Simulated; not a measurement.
The system is TiAu.

```
CELL_PARAMETERS angstrom
4.61507 0.00000 0.00000
0.00000 2.95519 0.00000
0.00000 0.00000 4.94751
ATOMIC_POSITIONS crystal
Au 0.75000 0.50000 0.67589
Au 0.25000 0.50000 0.32411
Ti 0.75000 0.00000 0.17981
Ti 0.25000 0.00000 0.82019
```

The cell is a database's computed one.

| Item | Value |
| --- | --- |
| Program | unnamed code |
| Task | relaxation of cell and atoms |
| Functional | RPBE |
| Dispersion | D4 |
| Potentials or basis | built-in PAW |
| Cutoff | 420 eV (not typed: the program's choice for these potentials) |
| k mesh | 6 × 9 × 6 |
| Occupations | fermi-dirac, width 0.05 eV |
| Spin | no spin polarisation |

At the start: volume 16.87 Å³/atom.

Task: How do energy, volume and symmetry change on relaxing?

Result: It ends after 6 steps and the volume is 16.53 Å³/atom (-2.0 %); space group Pmma (No. 51, to 0.05 Å).

The path:
| step | energy change (eV) | largest force (eV/Å) | volume (Å³) |
| --- | --- | --- | --- |
| 1 | 0.0000 | 0.2669 | 67.48 |
| 2 | -0.0440 | 0.0560 | 66.32 |
| 3 | -0.0451 | 0.0079 | 66.05 |
| 4 | -0.0452 | 0.0074 | 66.11 |
| 5 | -0.0452 | 0.0013 | 66.10 |
| 6 | -0.0447 | 0.0013 | 66.10 |

Final structure:
```cif
data_structure
_symmetry_space_group_name_H-M 'P 1'
_symmetry_Int_Tables_number 1
_cell_length_a 4.6473
_cell_length_b 2.8914
_cell_length_c 4.9192
_cell_angle_alpha 90.000
_cell_angle_beta 90.000
_cell_angle_gamma 90.000
_cell_volume 66.10
loop_
_atom_site_label
_atom_site_type_symbol
_atom_site_fract_x
_atom_site_fract_y
_atom_site_fract_z
_atom_site_occupancy
Au1 Au 0.75000 0.50000 0.68388 1
Au2 Au 0.25000 0.50000 0.31612 1
Ti1 Ti 0.75000 0.00000 0.18865 1
Ti2 Ti 0.25000 0.00000 0.81135 1
```

Caveat: the plane-wave basis is chosen anew once the cell has moved, so the energies of steps on either side of that aren't comparable; the PAW data sets come from PBE, with cores solved anew for the run's functional, which leaves a small shift of forces and pressure.

Cost: the RPBE+D4 cell relaxation behind this (4 atoms in its input) took 31 s on 2 threads of Intel Xeon Platinum 8259CL (Skylake/Cascade Lake), with a peak memory of 0.53 GiB. The command was `dft run input.yaml --threads 2 --pin off --max-ram 5632MiB --backend cpu --events-out ev --progress --plain --runs-dir out`. The host was shared, so the time is rough. The program was a development build.
